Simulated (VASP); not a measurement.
Input of a VASP 6.6.1 run:

File INCAR:

```
SYSTEM = In2Ni3S2
PREC = Accurate
ENCUT = 520
EDIFF = 1E-6
ISMEAR = 1
SIGMA = 0.1
LREAL = .False.
LASPH = .True.
NELM = 80
ALGO = Normal
ISIF = 2
LWAVE = .False.
LCHARG = .False.
MAGMOM = 0 0 0 0 0 0 0 0 0 0 0 0 0 0 0 0 0 0 0 0 0
LORBIT = 11
LSORBIT = .True.
GGA_COMPAT = .False.
LMAXMIX = 4
GGA = PS
KPAR = 4
```

Contents of KPOINTS:

```
regular mesh
0
Gamma
  8 8 8
  0 0 0
```

Contents of POSCAR:

```
In2Ni3S2                                
1.0
    2.6592504539      1.5353189654      4.4678111229
   -2.6592504539      1.5353189654      4.4678111229
   -0.0000000000     -3.0706379309      4.4678111229
  In              Ni              S             
     2     3     2
Direct
     0.5000000000000000    0.5000000000000000    0.5000000000000000
     0.0000000000000000    0.0000000000000000    0.0000000000000000
     0.5000000000000000    0.0000000000000000    0.0000000000000000
     0.0000000000000000    0.5000000000000000    0.0000000000000000
     0.0000000000000000    0.0000000000000000    0.5000000000000000
     0.7214703067452686    0.7214703067452686    0.7214703067452686
     0.2785296932547315    0.2785296932547315    0.2785296932547315
```

Contents of KPOINTS_OPT:

```
explicit points
168
Reciprocal
 0.0000000000  0.0000000000  0.0000000000 1
 0.0555555556  0.0000000000  0.0000000000 1
 0.1111111111  0.0000000000  0.0000000000 1
 0.1666666667  0.0000000000  0.0000000000 1
 0.2222222222  0.0000000000  0.0000000000 1
 0.2777777778  0.0000000000  0.0000000000 1
[... 160 lines left out ...]
 0.7788160700  0.3981424800  0.3981424800 1
 0.7287487200  0.3480751300  0.3480751300 1
```

Potentials or basis: VASP PAW PBE potentials, release 64 (In_d, Ni, S).

Command:

```console
$ cat potpaw_PBE.64/In_d/POTCAR potpaw_PBE.64/Ni/POTCAR potpaw_PBE.64/S/POTCAR > POTCAR
$ mpirun -np 4 vasp_ncl > vasp.out
```

Q: Predict the largest force.

A: 0.005 eV/Å.

Q: What does it give for the pressure?

A: 0.0 GPa.

Forces on the atoms (eV/Å):
```
In   0.000  0.000  0.000
In   0.000  0.000  0.000
Ni   0.000  0.000  0.000
Ni   0.000  0.000  0.000
Ni   0.000  0.000  0.000
S    0.000  0.000 -0.005
S    0.000  0.000  0.005
```

Caveat: the PAW data sets were made with another functional, which shifts forces and pressure a little; the run has no spin polarisation. Spin polarisation is off, so any magnetic state and its effect on volume and gap are missing.

Timing: the PBEsol band structure with spin-orbit coupling behind this (7 atoms in its input) needed 21 min (wall time) on 4 MPI ranks of Intel Xeon Platinum 8488C (Sapphire Rapids). The host was shared with other jobs.
